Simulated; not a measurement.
## From PBE to revPBE0 in 7 crystals (computed)

Plane waves and PAW to 420 or 600 eV, scalar-relativistic (no spin–orbit coupling). Both gaps are read on the same mesh at the same geometry.

| compound | space group | volume (Å³/atom) | k-mesh |
| --- | --- | --- | --- |
| CdTe | F-43m | 32.92 | 4×4×4 |
| K2S | Fm-3m | 33.65 | 4×4×4 |
| MgTe | P6_3mc | 33.00 | 4×4×2 |
| RaF2 | Fm-3m | 21.52 | 4×4×4 |
| RbO | Immm | 22.23 | 4×4×4 |
| TlBiS2 | R-3m | 26.59 | 4×4×4 |
| TlF | I4/mmm | 21.74 | 4×4×4 |

PBE gaps: CdTe 0.86 eV, K2S 2.40 eV, MgTe 2.56 eV, RaF2 6.07 eV, RbO 2.03 eV, TlBiS2 0.34 eV, TlF 2.06 eV.

(1) What does revPBE0 give?

Answers

(1) 
| compound | PBE gap (eV) | revPBE0 gap (eV) | opening (eV) |
| --- | --- | --- | --- |
| CdTe | 0.86 | 2.52 | +1.66 |
| K2S | 2.40 | 4.23 | +1.84 |
| MgTe | 2.56 | 4.22 | +1.66 |
| RaF2 | 6.07 | 8.93 | +2.86 |
| RbO | 2.03 | 4.48 | +2.46 |
| TlBiS2 | 0.34 | 1.38 | +1.03 |
| TlF | 2.06 | 3.81 | +1.74 |

The gap opens by 1.0 to 2.9 eV: a shift that differs too much between compounds to be replaced by one constant. The gaps are read on the meshes given, which may miss a band edge. Crystals without a gap in PBE, and runs in doubt, are left out.

Caveats: the cell was built from a structure type's sites at the measured volume (RaF2); the cell was built on a prototype listed for this compound, which may not be its ambient form (TlBiS2).

Wall-clock times with 2 to 4 atoms in the input: PBE single point (7 runs), 0.34 to 1 s each; revPBE0 single point (7 runs), 4.7 to 62 s each. They ran on 4 threads of Arm Neoverse V1 or Arm Neoverse V2. The times give a sense of scale, and aren't a controlled comparison. The hosts were shared with other jobs. The program was a development build.
